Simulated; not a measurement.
CsFeS$_{2}$: from the end of a run back to its start

The cell (8 atoms) is CsFeS$_{2}$ in the coordinates of a database entry, unrelaxed (space group Immm). Forces or pressure are large there, so the entry is far from the computed equilibrium and may be faulty or of a sample under other conditions, or the chosen U doesn't suit it. Source: COD entry 1534325; the sample's temperature and pressure aren't taken into account, and it need not be the stable phase.

```yaml
crystal:
  lattice:
    - [-2.71000, 3.56500, 5.96000]
    - [2.71000, -3.56500, 5.96000]
    - [2.71000, 3.56500, -5.96000]
  atoms:
    - { symbol: S, position: [0.75600, 0.00000, 0.75600] }
    - { symbol: S, position: [0.24400, 0.00000, 0.24400] }
    - { symbol: Cs, position: [0.67100, 0.67100, 0.00000] }
    - { symbol: Cs, position: [0.32900, 0.32900, 0.00000] }
    - { symbol: Fe, position: [0.00000, 0.24200, 0.24200] }
    - { symbol: Fe, position: [0.00000, 0.75800, 0.75800] }
    - { symbol: S, position: [0.84900, 0.34900, 0.50000] }
    - { symbol: S, position: [0.15100, 0.65100, 0.50000] }
```

Site labels below count the atoms in this order, from 1.

All numbers below come from an electronic-structure code, DFT, PBE+U, PAW, plane waves, scalar-relativistic.

```
Hubbard term (Dudarev form) : U − J = 5.3 eV on Fe d, on Löwdin-orthonormalised all-electron atomic orbitals
Plane-wave cutoff           : 420 eV
k-point mesh                : 4×4×5 (Γ-centred)
Occupations                 : Gaussian smearing, 0.1 eV
```

Site moments are integrals over atomic spheres and don't add up to the total.

A static U favours moments and orbital order; the result depends on U and need not be the measured state.

The mesh has less symmetry than the lattice, which lowers the symmetry of the run.

A plain SCF has the search for lower states switched off and ends at the first converged state. Default search: extra SCF cycles where an unstable direction or a doubtful shell filling shows. With a search on, the program may also reshape the start on open shells.

One run gave this history:

```
iteration  Harris–Foulkes energy + 23910 (eV)  largest residual (eV)  M (μB)  absolute moment (μB)
        1                              0.7270               1.89e+01    3.70                  4.76
        2                              0.1751               2.15e+01    3.62                  4.25
        3                              0.8636               1.56e+00    4.00                  4.80
        4                              0.4586               5.18e+00    4.00                  4.73
        5                              0.6466               6.38e-01    4.00                  4.89
        6                              0.5386               3.41e-01    4.00                  5.00
        7                              0.4360               9.22e-02    4.00                  5.06
       13                              0.1803               4.59e-03    4.00                  5.77
       19                              0.1911               6.05e-03    4.00                  5.60
       25                              0.2168               1.26e-04    4.00                  5.13
       31                              0.2152               6.68e-05    4.00                  5.11
       37                              0.2153               2.44e-05    4.00                  5.09
       42                              0.2155               1.01e-05    4.00                  5.08
       48                              0.2156               8.50e-06    4.00                  5.08
       54                              0.2156               4.48e-06    4.00                  5.08
       60                              0.2157               1.23e-06    4.00                  5.07
       66                              0.2157               4.73e-07    4.00                  5.07
       72                              0.2157               5.68e-08    4.00                  5.07
       78                              0.2157               3.59e-08    4.00                  5.07
```

It ended magnetic with very unequal moments on like atoms, site moments Fe5 -0.09, Fe6 3.41 μB, total 4.00 μB per cell, a gap of 0.49 eV on the k-mesh.

Question: These set-ups ended in different states. Which one gave the run above?
A. parallel moments scaled by 0.2, plain SCF [Fe5 0.80, Fe6 0.80 μB]
B. usual moments times 1.4, signs ++, plain SCF [Fe5 5.60, Fe6 5.60 μB]
C. opposed moments +-, default search for lower states [Fe5 4.00, Fe6 -4.00 μB]
D. a moment on one site alone, plain SCF [Fe6 4.00 μB]

Answer: D. The others ended as follows, with energies against this run: “opposed moments +-, default search for lower states” antiferromagnetic, -247 meV/atom; “usual moments times 1.4, signs ++, plain SCF” ferromagnetic, -106 meV/atom; “parallel moments scaled by 0.2, plain SCF” ferromagnetic, -110 meV/atom.

Cost: 4 timed runs behind this (inputs of 8 atoms) took 58 s to 6.1 min of wall time each, on 2 threads of Arm Neoverse V1. Launch command: `dft run input.yaml --threads 2 --pin off --max-ram 5120MiB --backend cpu --events-out ev --progress --plain --runs-dir out`. The hosts were shared, so the times are rough. The program was a development build.
